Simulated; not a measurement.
## Energy ranking of SrIr2 structures

Method: DFT PBE, scalar-relativistic, plane waves, PAW. All cells share a 420 eV cutoff and Γ-centred k meshes spaced at most 0.3 Å⁻¹ (0.19 for metals, 2π included).

All energies are static (0 K, no zero-point motion). Larger cells and other orderings weren't all tried, so the list isn't exhaustive. The k mesh leaves about 4 meV/atom of noise in metals. Spin–orbit coupling is left out. No run is spin-polarised.

| # | started from | space group | atoms | V (Å³/atom) | ΔE (meV/atom) | gap on mesh (eV) |
| --- | --- | --- | --- | --- | --- | --- |
| 1 | database cell | Fd-3m (No. 227) | 6 | 19.4 | 0 | 0.00 |
| 2 | AlB2 type | P6/mmm (No. 191) | 3 | 24.2 | 123 | 0.00 |
| 3 | MoSi2 (C11b) type | I4/mmm (No. 139) | 3 | 22.3 | 393 | 0.00 |

The lowest structure: Space group Fd-3m (No. 227), cubic, a = 7.745 Å. Sr is coordinated by 12 Ir at 3.21 Å and 4 Sr at 3.35 Å; Ir has 6 Ir at 2.74 Å and 6 Sr at 3.21 Å. Its energy against the elements is -0.25 eV/atom. Energies over the elements count from the lowest elemental structures computed at the same level, with no empirical corrections.

```xyz
6
Lattice="0.0000 3.8727 3.8727 3.8727 0.0000 3.8727 3.8727 3.8727 0.0000" Properties=species:S:1:pos:R:3 pbc="T T T"
Sr    0.0000    0.0000    0.0000
Sr    1.9364    1.9364    1.9364
Ir    4.8409    4.8409    4.8409
Ir    4.8409    2.9045    2.9045
Ir    2.9045    2.9045    4.8409
Ir    2.9045    4.8409    2.9045
```

The second: Space group P6/mmm (No. 191), hexagonal, a = 4.231 Å, c = 4.684 Å. Sr has 12 Ir at 3.38 Å; Ir has 3 Ir at 2.44 Å.

Timing: 10 of the runs behind this took 2.9 s to 5.5 min of wall time each (median 25 s), on 1 to 2 threads of various Arm Neoverse and Intel Xeon processors (where recorded). Launch command of the longest: `dft run input.yaml --threads 1 --pin off --max-ram 2560MiB --backend cpu --events-out ev --progress --plain --runs-dir out`. Some hosts were shared with other jobs. The program was a development build.
